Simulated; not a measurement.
## CaMg₂Bi₂: pressure against volume

CaMg₂Bi₂, P-3m1, a = 4.790 Å, c = 7.731 Å. The structure is a COD entry; whether it is the stable form wasn't checked. The program: PBE, PAW, 420 eV, Γ-centred 9×9×6 mesh on 5 atoms, Gaussian smearing 0.02 eV; no spin polarisation. Shape and atoms are relaxed at each volume; pressure is positive in compression.

| V (Å³/atom) | P (GPa) |
| --- | --- |
| 27.037 | 5.82 |
| 27.959 | 4.00 |
| 28.881 | ? |
| 29.802 | 1.13 |
| 30.724 | 0.00 |
| 31.646 | -0.97 |
| 32.568 | -1.80 |
| 33.797 | -2.71 |

Task: Take V0 = 30.724 Å³/atom, fit the third-order Birch–Murnaghan form to the other rows, and predict the missing pressure.

Result: With the Eulerian strain f = ½[(V0/V)^(2/3) − 1] and y = P/[3f(1 + 2f)^(5/2)], the form is the line y = B0 + 1.5 B0 (B0′ − 4) f. Rows (f, y): 0.04448, 35.2; 0.03244, 35.1; 0.01026, 34.9; -0.00976, 34.8; -0.01906, 34.7; -0.03079, 34.4. Means f = 0.004595, y = 34.850; Σ(Δf)² = 0.004416, ΣΔfΔy = 0.04139; the slope is their ratio. y = 34.81 + 9.374 f GPa, so B0 = 34.8 GPa and B0′ = 4 + 2 × (9.374)/(3 × 34.81) = 4.18. At V = 28.881, f = 0.02105, y = 35.01 and P = 2.45 GPa. The run gave 2.45 GPa, the same to the digits shown.

Spin–orbit coupling is left out, which can shift energies with elements as heavy as these.

Cost: 8 runs of about 10 core-minutes in all, on Arm Neoverse V2 (shared hosts).